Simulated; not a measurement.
# CdIn2Se4: gradients and densities at the nuclei

Aim: the electric field gradients, contact densities and, where there is spin, contact fields at the nuclei of CdIn2Se4, and how far they depend on positions and on the level of theory. The cell is a computed entry of the Materials Project. Planned: a single point, then r2SCAN, then a check of grid.

Method: DFT, PBE, plane-wave PAW, default files, scalar-relativistic, as far as a step names no other.

## Step 1: The system as given

The structure is cubic, space group Fd-3m (No. 227). Conventional cell: a = 11.577 Å, b = 11.577 Å, c = 11.577 Å, α = 90.00°, β = 90.00°, γ = 90.00°. Around Cd (site symmetry -43m) lie 4 Se at 2.70 Å. In (site symmetry -3m) is surrounded by 6 Se at 2.79 Å. Around Se (site symmetry 3m) lie 1 Cd at 2.70 Å and 3 In at 2.79 Å.

Coordinates:

```xyz
14
Lattice="0.0000 5.7883 5.7883 5.7883 0.0000 5.7883 5.7883 5.7883 0.0000" Properties=species:S:1:pos:R:3 pbc="T T T"
Cd    5.7883    5.7883    5.7883
Cd    8.6824    8.6824    8.6824
In    1.4471    4.3412    4.3412
In    1.4471    1.4471    1.4471
In    4.3412    1.4471    4.3412
In    4.3412    4.3412    1.4471
Se    4.2310    4.2310    4.2310
Se   10.2397    7.1251    7.1251
Se    7.1251    7.1251   10.2397
Se    7.1251   10.2397    7.1251
Se    7.3455    7.3455    4.2310
Se    7.3455    4.2310    7.3455
Se   10.2397   10.2397   10.2397
Se    4.2310    7.3455    7.3455
```

## Step 2: Gradients at the starting positions

File input.yaml:

```yaml
crystal:
  lattice:
    - [0.0, 5.788253, 5.788253]
    - [5.788253, 0.0, 5.788253]
    - [5.788253, 5.788253, 0.0]
  atoms:
    - { symbol: Cd, position: [0.5, 0.5, 0.5] }
    - { symbol: Cd, position: [0.75, 0.75, 0.75] }
    - { symbol: In, position: [0.625, 0.125, 0.125] }
    - { symbol: In, position: [0.125, 0.125, 0.125] }
    - { symbol: In, position: [0.125, 0.625, 0.125] }
    - { symbol: In, position: [0.125, 0.125, 0.625] }
    - { symbol: Se, position: [0.36548, 0.36548, 0.36548] }
    - { symbol: Se, position: [0.34644, 0.88452, 0.88452] }
    - { symbol: Se, position: [0.88452, 0.88452, 0.34644] }
    - { symbol: Se, position: [0.88452, 0.34644, 0.88452] }
    - { symbol: Se, position: [0.36548, 0.36548, 0.90356] }
    - { symbol: Se, position: [0.36548, 0.90356, 0.36548] }
    - { symbol: Se, position: [0.88452, 0.88452, 0.88452] }
    - { symbol: Se, position: [0.90356, 0.36548, 0.36548] }
kpoints:
  mp_grid: { grid: [4, 4, 4] }
scf:
  occupations: { method: fermi_dirac, width: 0.02 }
hamiltonian:
  xc: pbe
  pseudopotentials: { kind: paw }
output:
  forces: true
  stress: true
  populations: true
  efg: { quadrupole_moments_barn: { In: 0.772 }, contact_densities: true }
```

Command:

```
$ dft run input.yaml --threads 1 --pin off --max-ram 2560MiB --backend cpu --events-out ev --progress --plain --runs-dir out
```

The program printed:

```text
Warning: RAYON_NUM_THREADS=1 ignored (pool sized by the plan → 1); use --threads N
Cd, In: output.efg is read without spin–orbit coupling, which moves field gradients at and beside such atoms by some per cent and up to a factor of two; PAW files take it under magnetization.noncollinear and magnetization.spin_orbit
Engine: dft, aarch64-unknown-linux-gnu
Pseudopotentials: kind: paw
Pseudopotential: Cd, paw, valence charge 20, recommended cutoff 420 eV (normal), Cd.paw
Pseudopotential: In, paw, valence charge 13, recommended cutoff 420 eV (normal), In.paw
Pseudopotential: Se, paw, valence charge 16, recommended cutoff 420 eV (normal), Se.paw
Functional definition: PBE
  parameter kappa = 0.804
  parameter beta = 0.06672455060314922
  exchange = pbe_x(kappa = kappa, mu = beta*pi^2/3)
  correlation = pbe_c(beta = beta)
Crystal: 14 atoms, lattice volume = 387.858 Å³
Basis set: ecut = 420 eV, 7631 PW (Γ), exchange–correlation on 120×120×120 points (8 copies of the dense FFT grid, shifted against one another)
Bands: 132, of which v1, the nominal top of the filled ones, is band 110 counted from 1 (109 counted from 0)
Symmetry: 48 space group operations
Space group: Fd-3m (ITA 227), of the structure as read, at distance tolerance 7.3e-5 Å
k-points: 8 of 64
Non-local potential: Cd, projectors of the file, l = 0: 3, l = 1: 2, l = 2: 2, l = 3: 1
Non-local potential: In, projectors of the file, l = 0: 2, l = 1: 2, l = 2: 2, l = 3: 2
Non-local potential: Se, projectors of the file, l = 0: 2, l = 1: 2, l = 2: 3, l = 3: 1
PAW form: soft (Blöchl's): semilocal exchange-correlation on the pseudo side does not see the compensation charge
PAW one-centre angular grid: Cd, 590 points (default); XC on 64 Gauss nodes
PAW one-centre angular grid: In, 590 points (default); XC on 64 Gauss nodes
PAW one-centre angular grid: Se, 590 points (default); XC on 64 Gauss nodes
Initial density: superposition of atomic densities (neutral atoms: chi_scale 0, normalization atom), corrected by the library's trained network
Initial wavefunctions: pseudopotential atomic-orbital guess
Functional: x = pbe(κ = 0.804, μ = 0.2195149727645171), c = pbe(β = 0.06672455060314922)
SCF iter   1: F=—  HF=-82660.537907 eV  |F-HF|=—  |Δ(HF+E_count)|=         —  Δρ=1.08e-3  dr2=6.15e-3  ethr=1.77e-3  ⟨swp⟩=6.0  Hψ=3674  notcnv=0  defer=11
preconditioner: auto → Resta (q_TF=auto, 2.482 Å⁻¹)  ε∞=3.6  [insulator: Δε(μ)=1.333 eV  Ē_g=13.116 eV  σ=0.020 eV  W_gap=0.86  n_scr=112 (ndim 8)  ℏωp=21.0 eV  f_vac=0.135  D(μ)=1.47/eV (n_scr^D=0)  ε∞_Penn≈3.6]
SCF iter   2: F=—  HF=-82660.539733 eV  |F-HF|=—  |Δ(HF+E_count)|=   1.83e-3  Δρ=5.31e-4  dr2=1.26e-3  ethr=2.79e-6  ⟨swp⟩=2.0  Hψ=1750  notcnv=0  defer=117
SCF iter   3: F=—  HF=-82660.540092 eV  |F-HF|=—  |Δ(HF+E_count)|=   3.59e-4  Δρ=1.43e-4  dr2=9.52e-5  ethr=5.72e-7  ⟨swp⟩=2.0  Hψ=1263  notcnv=0  defer=117
SCF iter   4: F=—  HF=-82660.540111 eV  |F-HF|=—  |Δ(HF+E_count)|=   1.81e-5  Δρ=6.24e-5  dr2=1.98e-5  ethr=4.33e-8  ⟨swp⟩=2.0  Hψ=1743  notcnv=0  defer=117
SCF iter   5: F=—  HF=-82660.540132 eV  |F-HF|=—  |Δ(HF+E_count)|=   2.15e-5  Δρ=1.84e-5  dr2=2.43e-6  ethr=8.99e-9  ⟨swp⟩=2.0  Hψ=1743  notcnv=0  defer=117
SCF iter   6: F=—  HF=-82660.540132 eV  |F-HF|=—  |Δ(HF+E_count)|=   1.86e-7  Δρ=9.10e-6  dr2=2.46e-7  ethr=1.11e-9  ⟨swp⟩=2.0  Hψ=1743  notcnv=0  defer=117
SCF iter   7: F=-82660.540133 eV  HF=-82660.540133 eV  |F-HF|=2.51e-8  |Δ(HF+E_count)|=   4.10e-7  Δρ=2.09e-6  dr2=2.52e-8  ethr=4.55e-11  ⟨swp⟩=9.9  Hψ=4888  notcnv=0
SCF 1 converged in 7 iterations: F = -82660.540133 eV  dr2 = 2.52e-8
SCF converged after 7 iterations
Free energy (F): -82660.540133 eV
Harris-Foulkes:  -82660.540133 eV  (|F-HF|=2.51e-8)
Internal energy: -82660.537583 eV  (E = F + TS)
E sigma→0 (E₀):  -82660.538858 eV
Entropy (-TS):   -0.002549 eV (-0.182 meV/atom)
Fermi energy:    7.065124 eV
--- Per-component energies (eV) ---
  E_band       = -4336.701535
  E_kinetic    = 2927.903958
  E_local      = -33110.515819  (includes V_loc(G=0)·N_el)
  E_nonlocal   = -3225.599020
  E_hartree    = 15623.865152
  E_xc         = -2042.881056
  E_vxc        = -1619.264759  (∫ρ·V_xc dr)
  E_paw        = -40086.520118  (= ΣΔE_a)
  E_vpaw       = -556.959128  (= ΣTr[D̂ρ^β])
  E_aug_tail   = -0.004715  (compensation charges beyond the density's cutoff)
  E_ewald      = -22746.785964
  E_smearing   = -0.002549  (= −TS)
  E_closure    = -0.000000  (closes the sum)
  Σ components = -82660.540133   (vs F -82660.540133, Δ=0.00e0)
--- Forces (eV/Å), atoms counted from 1 ---
  atom   1  Cd    -0.00000000     0.00000000     0.00000000
  atom   2  Cd    -0.00000000    -0.00000000     0.00000000
  atom   3  In     0.00000000    -0.00000000    -0.00000000
  atom   4  In     0.00000000    -0.00000000    -0.00000000
  atom   5  In     0.00000000    -0.00000000    -0.00000000
  atom   6  In     0.00000000    -0.00000000     0.00000000
  atom   7  Se     0.01096285     0.01096285     0.01096285
  atom   8  Se    -0.01096285     0.01096285     0.01096285
  atom   9  Se     0.01096285     0.01096285    -0.01096285
  atom  10  Se     0.01096285    -0.01096285     0.01096285
  atom  11  Se    -0.01096285    -0.01096285     0.01096285
  atom  12  Se    -0.01096285     0.01096285    -0.01096285
  atom  13  Se    -0.01096285    -0.01096285    -0.01096285
  atom  14  Se     0.01096285    -0.01096285    -0.01096285
  max |Σ_I F_I| component: 1.04e-17 eV/Å
--- Stress (GPa, compression-positive) ---
       -0.063874      -0.000000       0.000000
       -0.000000      -0.063874      -0.000000
       -0.000000      -0.000000      -0.063874
  P = ⅓ Tr σ = -0.0639 GPa (-0.639 kbar)
--- PAW observables at the nuclei: V_zz in 10²¹ V/m², potentials from the cell's mean, atoms counted from 1 ---
  atom   1  Cd V_zz =    +0.000000   η = 0.0000   by run symmetry: forbidden
            electrostatic potential = -7704.277204 V   contact ρ = 1035910.113607 e/Å³
  atom   2  Cd V_zz =    +0.000000   η = 0.0000   by run symmetry: forbidden
            electrostatic potential = -7704.277204 V   contact ρ = 1035910.113607 e/Å³
  atom   3  In V_zz =    -1.480308   η = 0.0000   by run symmetry: allowed   C_q = -27.6327 MHz
            electrostatic potential = -7935.952144 V   contact ρ = 1132982.100148 e/Å³
  atom   4  In V_zz =    -1.480308   η = 0.0000   by run symmetry: allowed   C_q = -27.6327 MHz
            electrostatic potential = -7935.952144 V   contact ρ = 1132982.100148 e/Å³
  atom   5  In V_zz =    -1.480308   η = 0.0000   by run symmetry: allowed   C_q = -27.6327 MHz
            electrostatic potential = -7935.952144 V   contact ρ = 1132982.100148 e/Å³
  atom   6  In V_zz =    -1.480308   η = 0.0000   by run symmetry: allowed   C_q = -27.6327 MHz
            electrostatic potential = -7935.952144 V   contact ρ = 1132982.100148 e/Å³
  atom   7  Se V_zz =    +5.642878   η = 0.0000   by run symmetry: allowed
            electrostatic potential = -4710.170947 V   contact ρ = 262883.029616 e/Å³
  atom   8  Se V_zz =    +5.642878   η = 0.0000   by run symmetry: allowed
            electrostatic potential = -4710.170947 V   contact ρ = 262883.029616 e/Å³
  atom   9  Se V_zz =    +5.642878   η = 0.0000   by run symmetry: allowed
            electrostatic potential = -4710.170947 V   contact ρ = 262883.029616 e/Å³
  atom  10  Se V_zz =    +5.642878   η = 0.0000   by run symmetry: allowed
            electrostatic potential = -4710.170947 V   contact ρ = 262883.029616 e/Å³
  atom  11  Se V_zz =    +5.642878   η = 0.0000   by run symmetry: allowed
            electrostatic potential = -4710.170947 V   contact ρ = 262883.029616 e/Å³
  atom  12  Se V_zz =    +5.642878   η = 0.0000   by run symmetry: allowed
            electrostatic potential = -4710.170947 V   contact ρ = 262883.029616 e/Å³
  atom  13  Se V_zz =    +5.642878   η = 0.0000   by run symmetry: allowed
            electrostatic potential = -4710.170947 V   contact ρ = 262883.029616 e/Å³
  atom  14  Se V_zz =    +5.642878   η = 0.0000   by run symmetry: allowed
            electrostatic potential = -4710.170947 V   contact ρ = 262883.029616 e/Å³
--- Band table (eV; the first three rows and the last of 8) ---
  k-point 0: bands = ["-94.6764", "-94.6764", "-55.7435", "-55.7435", "-55.7435", "-55.7435", "-55.7435", "-55.7435", "-39.5198", "-39.5197", "-39.5195", "-39.5195", "-39.5195", "-39.5194", "-39.5194", "-39.5194", "-39.5109", "-39.5109", "-39.5109", "-39.5109", "-39.5109", "-39.5109", "-39.5109", "-39.5108", "-39.5108", "-39.5108", "-39.5105", "-39.5105", "-39.5105", "-39.5105", "-39.5105", "-39.5105", "-39.4856", "-39.4856", "-39.4855", "-39.4855", "-39.4855", "-39.4855", "-39.4855", "-39.4855", "-39.4854", "-39.4854", "-39.4854", "-39.4853", "-39.4853", "-39.4853", "-39.4853", "-39.4853", "-7.1252", "-7.1252", "-7.1252", "-6.8402", "-6.8402", "-6.8340", "-6.8047", "-6.8047", "-6.8047", "-6.7542", "-6.7542", "-6.7542", "-6.7434", "-6.7434", "-6.7282", "-6.7282", "-6.7282", "-6.7041", "-6.7041", "-6.7041", "-5.7342", "-4.9549", "-4.7906", "-4.7906", "-4.7906", "-4.1808", "-4.1808", "-4.1808", "-0.6106", "-0.6106", "-0.6106", "-0.6061", "-0.6061", "-0.5998", "-0.5998", "-0.5998", "-0.5813", "-0.5813", "1.6285", "1.7223", "1.7223", "1.7223", "2.3564", "3.5493", "3.5493", "4.9225", "4.9225", "4.9225", "5.3992", "5.3992", "5.3992", "6.4674", "6.4674", "6.4674", "6.7065", "6.7065", "6.7065", "6.7901", "6.7901", "6.9135", "6.9135", "6.9135", "7.0386", "8.3718", "8.3718", "8.3718", "8.5758", "10.1897", "10.7022", "10.7022", "10.7022", "12.2222", "12.2222", "12.2222", "12.8397", "12.8397", "13.0934", "13.0934", "13.0934", "13.6257", "13.6257", "13.6257", "13.8481", "13.8481"]
  k-point 1: bands = ["-94.6764", "-94.6764", "-55.7435", "-55.7435", "-55.7435", "-55.7435", "-55.7435", "-55.7435", "-39.5198", "-39.5197", "-39.5195", "-39.5195", "-39.5195", "-39.5194", "-39.5194", "-39.5194", "-39.5109", "-39.5109", "-39.5109", "-39.5109", "-39.5109", "-39.5109", "-39.5109", "-39.5108", "-39.5108", "-39.5108", "-39.5106", "-39.5106", "-39.5105", "-39.5105", "-39.5105", "-39.5105", "-39.4856", "-39.4856", "-39.4855", "-39.4855", "-39.4855", "-39.4855", "-39.4855", "-39.4854", "-39.4854", "-39.4854", "-39.4854", "-39.4853", "-39.4853", "-39.4853", "-39.4853", "-39.4853", "-7.1238", "-7.0898", "-7.0898", "-6.8689", "-6.8689", "-6.8229", "-6.8209", "-6.8209", "-6.8048", "-6.7557", "-6.7515", "-6.7515", "-6.7437", "-6.7437", "-6.7368", "-6.7289", "-6.7289", "-6.7114", "-6.7114", "-6.7041", "-5.6507", "-5.0475", "-4.8315", "-4.6988", "-4.6988", "-4.2675", "-4.2675", "-4.1700", "-0.6720", "-0.6322", "-0.6170", "-0.6170", "-0.6156", "-0.6156", "-0.5912", "-0.5912", "-0.5829", "-0.5829", "1.7784", "1.8183", "1.8183", "2.0978", "2.6448", "3.7112", "3.7112", "4.5368", "4.8482", "4.8482", "5.1554", "5.2544", "5.2544", "5.4760", "5.7933", "6.2985", "6.2985", "6.3530", "6.3530", "6.6880", "6.6880", "6.7703", "6.9259", "6.9259", "8.3785", "8.7352", "8.7947", "8.7947", "9.3285", "10.2948", "11.1155", "11.3021", "11.3021", "11.8819", "12.2382", "12.2382", "12.6965", "12.6965", "13.2927", "13.2927", "13.4261", "13.5432", "13.7569", "13.7569", "14.5814", "14.5814"]
  k-point 2: bands = ["-94.6764", "-94.6764", "-55.7435", "-55.7435", "-55.7435", "-55.7435", "-55.7435", "-55.7435", "-39.5198", "-39.5197", "-39.5195", "-39.5195", "-39.5195", "-39.5195", "-39.5195", "-39.5195", "-39.5109", "-39.5109", "-39.5109", "-39.5109", "-39.5108", "-39.5108", "-39.5108", "-39.5108", "-39.5108", "-39.5108", "-39.5106", "-39.5106", "-39.5106", "-39.5106", "-39.5105", "-39.5105", "-39.4855", "-39.4855", "-39.4855", "-39.4855", "-39.4855", "-39.4855", "-39.4855", "-39.4854", "-39.4854", "-39.4854", "-39.4854", "-39.4854", "-39.4854", "-39.4854", "-39.4853", "-39.4853", "-7.1225", "-7.0253", "-7.0253", "-6.9424", "-6.9424", "-6.8228", "-6.8228", "-6.8078", "-6.8048", "-6.7614", "-6.7497", "-6.7497", "-6.7454", "-6.7363", "-6.7363", "-6.7337", "-6.7337", "-6.7195", "-6.7195", "-6.7042", "-5.5088", "-5.2240", "-4.8406", "-4.5136", "-4.5136", "-4.4481", "-4.4481", "-4.1651", "-0.7184", "-0.6655", "-0.6222", "-0.6222", "-0.6217", "-0.6217", "-0.5860", "-0.5860", "-0.5857", "-0.5857", "1.9254", "1.9283", "1.9283", "2.5478", "3.4858", "3.6860", "3.8437", "3.8437", "4.2980", "4.8740", "4.8740", "5.1402", "5.1402", "5.1595", "5.5701", "5.9405", "5.9405", "6.0540", "6.0540", "6.6129", "6.6801", "6.6801", "6.9488", "6.9488", "9.0614", "9.2504", "9.3017", "9.3017", "9.7037", "10.0998", "11.2062", "11.2062", "11.7617", "12.5320", "12.7114", "12.7114", "13.1532", "13.1537", "13.1537", "13.7729", "13.7729", "13.8293", "14.0483", "14.1234", "14.1234", "14.3485"]
  k-point 7: bands = ["-94.6764", "-94.6764", "-55.7435", "-55.7435", "-55.7435", "-55.7435", "-55.7435", "-55.7435", "-39.5197", "-39.5197", "-39.5195", "-39.5195", "-39.5195", "-39.5195", "-39.5194", "-39.5194", "-39.5109", "-39.5109", "-39.5109", "-39.5109", "-39.5108", "-39.5108", "-39.5108", "-39.5108", "-39.5108", "-39.5108", "-39.5106", "-39.5106", "-39.5106", "-39.5106", "-39.5105", "-39.5105", "-39.4855", "-39.4855", "-39.4855", "-39.4855", "-39.4855", "-39.4855", "-39.4854", "-39.4854", "-39.4854", "-39.4854", "-39.4854", "-39.4854", "-39.4854", "-39.4854", "-39.4853", "-39.4853", "-7.0544", "-7.0544", "-6.9839", "-6.9839", "-6.9103", "-6.9103", "-6.8136", "-6.8136", "-6.7831", "-6.7831", "-6.7491", "-6.7491", "-6.7388", "-6.7388", "-6.7382", "-6.7382", "-6.7252", "-6.7252", "-6.7171", "-6.7171", "-5.3216", "-5.3216", "-4.7782", "-4.7782", "-4.4477", "-4.4477", "-4.2919", "-4.2919", "-0.7246", "-0.7246", "-0.6209", "-0.6209", "-0.6101", "-0.6101", "-0.5910", "-0.5910", "-0.5894", "-0.5894", "1.9410", "1.9410", "2.6171", "2.6171", "3.6303", "3.6303", "4.0043", "4.0043", "4.3588", "4.3588", "4.5120", "4.5120", "5.3293", "5.3293", "5.6354", "5.6354", "5.9444", "5.9444", "6.1289", "6.1289", "6.2875", "6.2875", "6.7884", "6.7884", "9.6985", "9.6985", "9.7086", "9.7086", "10.7481", "10.7481", "11.7974", "11.7974", "12.2295", "12.2295", "12.7171", "12.7171", "12.9086", "12.9086", "13.1982", "13.1982", "13.3177", "13.3177", "13.6078", "13.6078", "14.2565", "14.2565"]
--- Löwdin populations: 14 sites ---
  site symbol       q [e]
     0     Cd     18.7984
     1     Cd     18.7984
     2     In     12.6137
     3     In     12.6137
     4     In     12.6137
     5     In     12.6137
     6     Se     16.4180
     7     Se     16.4180
     8     Se     16.4180
     9     Se     16.4180
    10     Se     16.4180
    11     Se     16.4180
    12     Se     16.4180
    13     Se     16.4180
  spilling = 0.002746 (of n_electrons = 220.000000)
```

Wall time 32 s (1 thread of Arm Neoverse V2, shared host); peak memory 0.89 GiB.

The run ends with no gap over 0.1 eV on the mesh, largest force 0.019 eV/Å, pressure -0.1 GPa.

The printed gradients, by site:

| site | atoms | first shell | V_zz (10²¹ V/m²) | η | C_Q (MHz) |
| --- | --- | --- | --- | --- | --- |
| Cd | 1, 2 | 4 Se at 2.70 Å | 0.00 | – | – |
| In | 3, 4, 5, 6 | 6 Se at 2.79 Å | -1.48 | 0.00 | -27.6 (¹¹⁵In) |
| Se | 7, 8, 9, 10, … | 1 Cd at 2.70 Å, 3 In at 2.79 Å | 5.64 | 0.00 | – |

C_Q = eQV_zz/h, which is 24.18 MHz for Q = 1 b and V_zz = 10²¹ V/m²; η = (V_xx − V_yy)/V_zz. Q values from Pyykkö, Mol. Phys. 116, 1328 (2018). A dash under C_Q marks elements without a common quadrupolar isotope.

Direction of the V_zz axis (Cartesian unit vector):

```csv
site,atom,x,y,z
In,3,0.58,-0.58,-0.58
Se,7,0.58,0.58,0.58
```

[end of part 1 of 4]
